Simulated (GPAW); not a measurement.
Set up this calculation in GPAW 26.7.0, as an ASE script.

- Task: equation of state
- Functional: r2SCAN
- Potentials or basis: GPAW PAW data sets (gpaw-data 1.2.1)
- Cutoff: 600 eV
- Basis: pw
- k mesh: 8 × 8 × 6
- Occupations: fermi-dirac, width 0.05 eV
- Spin: no spin polarisation
- Maxiter: 150
- Eos scales: [0.94, 0.96, 0.98, 1.0, 1.02, 1.04, 1.06]

Crystal: TiSi.

```
CELL_PARAMETERS angstrom
1.81618 -2.11762 0.00000
1.81618 2.11762 0.00000
0.00000 0.00000 3.80393
ATOMIC_POSITIONS crystal
Ti 0.50000 0.50000 0.00000
Si 0.00000 0.00000 0.50000
```

The cell comes from a database or a generator and needn't be the stable form of this composition.

One way to write it, as run:

run.py

```python
from ase import Atoms
from ase.eos import EquationOfState
from ase.io import Trajectory
from ase.units import GPa
from gpaw import GPAW, PW

atoms = Atoms(['Ti', 'Si'],
              cell=[[1.816178, -2.117624, 0.0],
                    [1.816178, 2.117624, 0.0],
                    [0.0, 0.0, 3.803934]],
              scaled_positions=[[0.5, 0.5, 0.0],
                                [0.0, 0.0, 0.5]],
              pbc=True)

traj = Trajectory('eos.traj', 'w')
volumes, energies = [], []
for x in [0.94, 0.96, 0.98, 1.0, 1.02, 1.04, 1.06]:
    a = atoms.copy()
    a.set_cell(atoms.cell * x**(1 / 3), scale_atoms=True)
    calc = GPAW(mode=PW(600),
                xc='MGGA_X_R2SCAN+MGGA_C_R2SCAN',
                kpts={'size': (8, 8, 6), 'gamma': True},
                occupations={'name': 'fermi-dirac', 'width': 0.05},
                nbands=18,
                convergence={'density': 1e-05, 'energy': 1e-05},
                maxiter=150,
                txt=f'eos-{x:.2f}.txt')
    a.calc = calc
    energies.append(a.get_potential_energy(force_consistent=True))
    volumes.append(a.get_volume())
    p = -a.get_stress()[:3].mean() / GPa
    calc.write(f'eos-{x:.2f}.gpw')
    traj.write(a)
    print(f'{x:.2f} {volumes[-1]:10.4f} A^3 {energies[-1]:14.6f} eV {p:9.3f} GPa', flush=True)

v0, e0, B = EquationOfState(volumes, energies, eos='birchmurnaghan').fit()
print(f'V0 = {v0:.4f} A^3, E0 = {e0:.6f} eV, B0 = {B / GPa:.2f} GPa')
```

Potentials or basis: GPAW PAW data sets (gpaw-data 1.2.1), pw.

Launch:

```sh
$ OMP_NUM_THREADS=1 python run.py
```

Results of the run:

The equilibrium volume is 14.53 Å³/atom (rough: see the caveat) and the bulk modulus at fixed shape and positions is 142 GPa (rough).

Caveat: the cell was scaled at fixed shape and fractional positions, which overstates the stiffness of a crystal with free parameters, most of all of layers and chains; the PAW data sets were made with another functional, which shifts forces and pressure a little.

It took 7.4 min on 1 thread of Arm Neoverse V2, on a shared host, peak memory 0.73 GiB.
